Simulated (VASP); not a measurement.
Runs of VASP 6.6.1 on HoSe. It takes space group Fm-3m (No. 225, cubic). Conventional cell: a = 5.680 Å, b = 5.680 Å, c = 5.680 Å, α = 90.00°, β = 90.00°, γ = 90.00°. Around Ho (site symmetry m-3m) lie 6 Se at 2.84 Å. Around Se (site symmetry m-3m) lie 6 Ho at 2.84 Å. 

```tsv
level	gap on the mesh (eV)	pressure (GPa)	moment (μB)	relaxed volume (Å³/atom)
PBE+dDsC	none	0.0	3.34	24.26
PBE+D3(BJ)	none	0.0	3.34	23.88
PBE+D4	none	0.0	3.34	24.07
PBE	none	0.0	(b)	24.98
PBE+rVV10	none	0.0	3.34	24.45
PBE+D2	none	0.0	3.37	21.01
PBE+D3	none	0.0	3.34	(a)
```

Alike in all rows: task relaxation of cell and atoms; potentials or basis VASP PAW PBE potentials, release 64 (Ho, Se); spin collinear, ferromagnetic start; cell relaxed; k mesh 6 × 6 × 6; cutoff (eV) 600; smearing fermi-dirac 0.05 eV.

Question: Fill in the values left out.

Answer: (a) 24.22; (b) 3.33.

Caveats: the magnetic or orbital state may not be the lowest; spin-orbit coupling is left out, which moves the levels of the heavy elements; without U or exact exchange the f levels are misplaced, which can close gaps and shift moments and volumes; pairwise dispersion overbinds metals, which lowers pressure and volume (some runs); atom-pairwise D2, TS and ULG terms overbind metals (some runs).

A k mesh can miss the band edges, and the runs leave out spin-orbit coupling on Ho, Se.

A gap of «none» marks a metal or a gap under the smearing width.

Time and hardware: 7 timed runs behind this (inputs of 2 atoms) took 2.6 to 10 min of wall time each (median 4.7 min), on one MPI rank of Intel Xeon 6975P-C (Granite Rapids). For example: PBE cell relaxation, 2.6 min; PBE+D3(BJ) cell relaxation, 3.2 min; PBE+D3 cell relaxation, 4.6 min; PBE+D4 cell relaxation, 5.5 min; PBE+D2 cell relaxation, 6.1 min. This isn't a like-for-like benchmark. The hosts were shared with other jobs.
